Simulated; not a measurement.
# Ti5Ge3: a single-point run

The task is a single point on Ti5Ge3 that gives the gradients at the nuclei.

Program: an electronic-structure code. Level of theory: Kohn-Sham DFT, with the functional, basis and potentials that each input names. These are calculated values, not measurements.

### Step 1. The system as given

The structure is hexagonal, space group P6_3/mcm (No. 193). The conventional cell has a = 7.537 Å, b = 7.537 Å, c = 5.223 Å, α = 90.00°, β = 90.00°, γ = 120.00°. Around Ti (site symmetry 32) lie 2 Ti at 2.61 Å and 6 Ge at 2.65 Å. Ti (site symmetry m2m) has 5 Ge at 2.62 to 2.91 Å and 10 Ti at 3.00 to 3.25 Å as nearest neighbours. Ge (site symmetry m2m) is surrounded by 9 Ti at 2.62 to 2.91 Å.

As a file:

```
CELL_PARAMETERS angstrom
7.53700 0.00000 0.00000
-3.76850 6.52723 0.00000
0.00000 0.00000 5.22300
ATOMIC_POSITIONS crystal
Ti 0.33333 0.66667 0.00000
Ti 0.66667 0.33333 0.50000
Ti 0.66667 0.33333 0.00000
Ti 0.33333 0.66667 0.50000
Ti 0.23000 0.00000 0.25000
Ti 0.23000 0.23000 0.75000
Ti 0.00000 0.23000 0.25000
Ti 0.77000 0.00000 0.75000
Ti 0.77000 0.77000 0.25000
Ti 0.00000 0.77000 0.75000
Ge 0.60000 0.00000 0.25000
Ge 0.60000 0.60000 0.75000
Ge 0.00000 0.60000 0.25000
Ge 0.40000 0.00000 0.75000
Ge 0.40000 0.40000 0.25000
Ge 0.00000 0.40000 0.75000
```

### Step 2. The run

input.yaml reads:

```yaml
crystal:
  lattice:
    - [7.5369984982, 0.0, 0.0]
    - [-3.7684992491, 6.5272321677, 0.0]
    - [0.0, 0.0, 5.223]
  atoms:
    - { symbol: Ti, position: [0.3333333333, 0.6666666667, 0.0] }
    - { symbol: Ti, position: [0.6666666667, 0.3333333333, 0.5] }
    - { symbol: Ti, position: [0.6666666667, 0.3333333333, 0.0] }
    - { symbol: Ti, position: [0.3333333333, 0.6666666667, 0.5] }
    - { symbol: Ti, position: [0.23, 0.0, 0.25] }
    - { symbol: Ti, position: [0.23, 0.23, 0.75] }
    - { symbol: Ti, position: [0.0, 0.23, 0.25] }
    - { symbol: Ti, position: [0.77, 0.0, 0.75] }
    - { symbol: Ti, position: [0.77, 0.77, 0.25] }
    - { symbol: Ti, position: [0.0, 0.77, 0.75] }
    - { symbol: Ge, position: [0.6, 0.0, 0.25] }
    - { symbol: Ge, position: [0.6, 0.6, 0.75] }
    - { symbol: Ge, position: [0.0, 0.6, 0.25] }
    - { symbol: Ge, position: [0.4, 0.0, 0.75] }
    - { symbol: Ge, position: [0.4, 0.4, 0.25] }
    - { symbol: Ge, position: [0.0, 0.4, 0.75] }
kpoints:
  mp_grid: { grid: [6, 6, 7] }
scf:
  occupations: { method: fermi_dirac, width: 0.05 }
  max_iter: 50
hamiltonian:
  xc: pbe
  pseudopotentials: { kind: paw, frozen_core: stored }
  hubbard: { sites: [{ species: Ti, l: d, u_eff: -5.0 }] }
output:
  forces: true
  stress: true
  populations: true
  efg: { quadrupole_moments_barn: { Ti: 0.247, Ge: -0.196 } }
```

The run is started by

```sh
$ dft run input.yaml --threads 4 --pin off --max-ram 8192MiB --backend cpu --events-out ev --progress --plain --runs-dir out
```

Q: Will this input give a usable result? If not, why, and what should change?

This run ends as converged. That alone doesn't make the input a sound one.

In the input, hamiltonian.hubbard.sites is [{species: Ti, l: d, u_eff: -5.0}]. A U of this value distorts the shell's occupations and the levels near the Fermi energy.

The test: delete hamiltonian.hubbard.sites.

Of two timed runs behind this (inputs of 16 atoms), the shorter took 15 s of wall time and the longer 28 s, on 4 threads of Intel Xeon Platinum 8488C (Sapphire Rapids). The hosts were shared with other jobs. The program was a development build.
